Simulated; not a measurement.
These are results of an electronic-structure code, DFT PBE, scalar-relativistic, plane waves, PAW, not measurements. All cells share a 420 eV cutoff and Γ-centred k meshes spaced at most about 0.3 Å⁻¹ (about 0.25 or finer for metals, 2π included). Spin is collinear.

Each guess is relaxed in cell and atoms at zero pressure, on a coarse mesh first where it starts far from rest and then on a converged one. The steps can't lower the symmetry of the start, but it can rise. Energies are static (0 K, no zero-point motion).

This guess for RuF3 (collinear spin from parallel moments) isn't its lowest structure:

```
Ru F
1.0
    -2.44666    2.44666    2.44666
     2.44666   -2.44666    2.44666
     2.44666    2.44666   -2.44666
Ru F
1 3
Direct
  0.00000 0.00000 0.00000
  0.00000 0.50000 0.50000
  0.50000 0.00000 0.50000
  0.50000 0.50000 0.00000
```

Question: Where does the relaxation end?

Answer: Im-3m at 14.6 Å³/atom → Im-3m at 11.1 Å³/atom. Conventional cell: a = 4.464 Å. Ru has 6 F at 2.23 Å; F has 2 Ru at 2.23 Å and 4 F at 2.23 Å.

```cif
data_structure
_symmetry_space_group_name_H-M 'Im-3m'
_symmetry_Int_Tables_number 229
_cell_length_a 4.4644
_cell_length_b 4.4644
_cell_length_c 4.4644
_cell_angle_alpha 90.000
_cell_angle_beta 90.000
_cell_angle_gamma 90.000
_cell_volume 88.98
loop_
_atom_site_label
_atom_site_type_symbol
_atom_site_symmetry_multiplicity
_atom_site_Wyckoff_symbol
_atom_site_fract_x
_atom_site_fract_y
_atom_site_fract_z
_atom_site_occupancy
Ru1 Ru 2 a 0.00000 0.00000 0.00000 1
F1 F 6 b 0.50000 0.00000 0.00000 1
```

Question: Compare it with the lowest RuF3 structure at this level.

Answer: It lies 0.99 eV/atom above the lowest of the 5 forms computed, a structure that the Crystallography Open Database (COD) lists, of the AlF3 type. Space group R-3c (No. 167), trigonal, a = 5.091 Å, c = 13.866 Å. Around Ru lie 6 F at 2.01 Å; around F lie 2 Ru at 2.01 Å. That form has 13.0 Å³/atom and no gap on its mesh, nor has the guess's end. Counting F atoms around Ru (those within 1.25 times the shortest such distance or 1.15 times the sum of covalent radii), the guess's end and the lowest form both have Ru 6.

Another magnetic order may lie lower. Some structure types and database cells were kept out of the candidates from the start, so a known form may be missing.
